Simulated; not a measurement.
**Cohesion in the molecular crystal CF4**

Computed with DFT PBE+D3(BJ), scalar-relativistic, plane waves, PAW.

Plane waves to 420 eV, a k mesh through Γ of 6×6×4 on the computed 10-atom cell and Gaussian smearing (0.02 eV); no spin polarisation.

The relaxed primitive cell holds 2 CF4 (symmetry kept; residual pressure 0.01 GPa). Each molecule is also computed alone in a box with 9 Å or more between images, first as cut from the crystal, then relaxed.

```
C F
1.0
     4.39157   -2.24660   -0.01396
     4.39157    2.24660   -0.01396
    -4.33746    0.00000    7.56988
C F
2 8
Direct
  0.42271 0.57729 0.75000
  0.57729 0.42271 0.25000
  0.22264 0.72095 0.61321
  0.27905 0.77736 0.88679
  0.77736 0.27905 0.38679
  0.72095 0.22264 0.11321
  0.45360 0.26508 0.70371
  0.73492 0.54640 0.79629
  0.54640 0.73492 0.29629
  0.26508 0.45360 0.20371
```

Task: How strongly is the crystal bound?

Result: -0.146 eV (-14.1 kJ/mol) a molecule against the relaxed free molecules, without zero-point or thermal terms. Free molecules keep the site symmetry that they have in the crystal, and one conformer stands for all of a formula. The molecules are strained by 0.000 eV each in the crystal, which takes 74.5 Å³ a molecule. The gap on the mesh is 9.10 eV in the crystal and 9.81 eV between the free molecule's highest filled and lowest empty level.

Cost: 3 runs of about 0.71 core-minutes in all, on Arm Neoverse V2 (shared hosts).